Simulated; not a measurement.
# GaAs with Mg replacing Ga: Gradients around a point defect

Defect: Mg replacing Ga, cell charge -1, 54 atoms; a supercell of GaAs (zinc blende type, F-43m) built from a COD entry, with the ions relaxed around the defect (PBE).

```cif
data_MgGa26As27
_symmetry_space_group_name_H-M 'F-43m'
_symmetry_Int_Tables_number 216
_cell_length_a 16.9611
_cell_length_b 16.9611
_cell_length_c 16.9611
_cell_angle_alpha 90.000
_cell_angle_beta 90.000
_cell_angle_gamma 90.000
loop_
_atom_site_label
_atom_site_type_symbol
_atom_site_symmetry_multiplicity
_atom_site_Wyckoff_symbol
_atom_site_fract_x
_atom_site_fract_y
_atom_site_fract_z
Mg Mg 4 a 0.0000 0.0000 0.0000
Ga2 Ga 48 h 0.1666 0.9984 0.1666
Ga5 Ga 16 e 0.3331 0.8331 0.1669
Ga9 Ga 16 e 0.6664 0.6664 0.3336
Ga15 Ga 24 f 0.5000 0.6672 0.5000
As28 As 16 e 0.0851 0.9149 0.0851
As29 As 24 g 0.2500 0.9170 0.2500
As33 As 48 h 0.5834 0.7506 0.4166
As41 As 16 e 0.4167 0.5833 0.4167
As54 As 4 c 0.7500 0.2500 0.7500
```

One atom of each set is listed; the run and its k-mesh use a cell of 54 atoms with edges of 11.99, 11.99, 11.99 Å.

The numbers come from a DFT calculation (PBE, plane waves and PAW (field gradients read without the response of the frozen cores, which leaves them typically 4 to 6 % off), scalar-relativistic, 420 eV cutoff, Γ-centred 3×3×3 k-points, Fermi–Dirac smearing 0.01 eV, cell charge -1).

V_zz is the principal component of the electric field gradient with the largest magnitude, η = (V_xx − V_yy)/V_zz and C_Q = eQV_zz/h.

Moments used: Q(25Mg) = 199.4 mb; Q(75As) = 311.0 mb; Q(69Ga) = 171.0 mb.

Question: List the sites by distance from the defect with their parameters.

Answer: The run is not spin-polarised.

```csv
site,atoms alike,distance (Å),to the next image (Å),V_zz (10²¹ V/m²),η,C_Q (MHz)
Mg,1,0.00,11.99,0.00,–,0
As28,4,2.50,10.06,-14.25,0.00,-107
Ga2,12,4.00,8.00,-1.69,0.84,-6.98
As33,12,4.68,8.37,0.47,0.74,3.57
Ga15,6,5.64,8.94,0.31,0.86,1.29
As29,6,6.16,6.16,-2.06,0.41,-15.5
Ga5,4,6.92,6.92,0.26,0.00,1.06
Ga9,4,6.92,6.92,0.27,0.00,1.12
As54,1,7.34,7.34,0.00,–,0
As41,4,7.34,7.34,-0.012,0.00,-0.090
```

In the pure host every site is cubic and has no gradient, so all of these come from the defect and its images; values under about 0.05 can also be noise of the relaxation.

The impurity has 4 As at 2.50 Å.

The defect repeats with the cell of 54 atoms, so it feels its images. As29, Ga5, Ga9, As54 and As41 lie about as near to a second image as to the first, so V_zz and η there (zeros too) aren't those beside a lone defect. The relaxation keeps the site symmetry -43m of the start, so the impurity can't leave its site; a start off the site could end lower. A uniform background compensates the cell's charge. With a gap of 0.5 eV on this mesh, small gradients can still move by 0.1 × 10²¹ V/m² or more as the k-mesh gets denser. Where η is near 1 the sign of V_zz means little.

Cost: the run behind this (54 atoms in its input) took 2 min of wall time on 4 threads of Intel Xeon 6975P-C (Granite Rapids), with a peak memory of 5.5 GiB. Command: `dft run input.yaml --threads 4 --pin off --max-ram 8192MiB --backend cpu --events-out ev --progress --plain --runs-dir out`. The machine was shared, so the time is rough. The program was a development build.
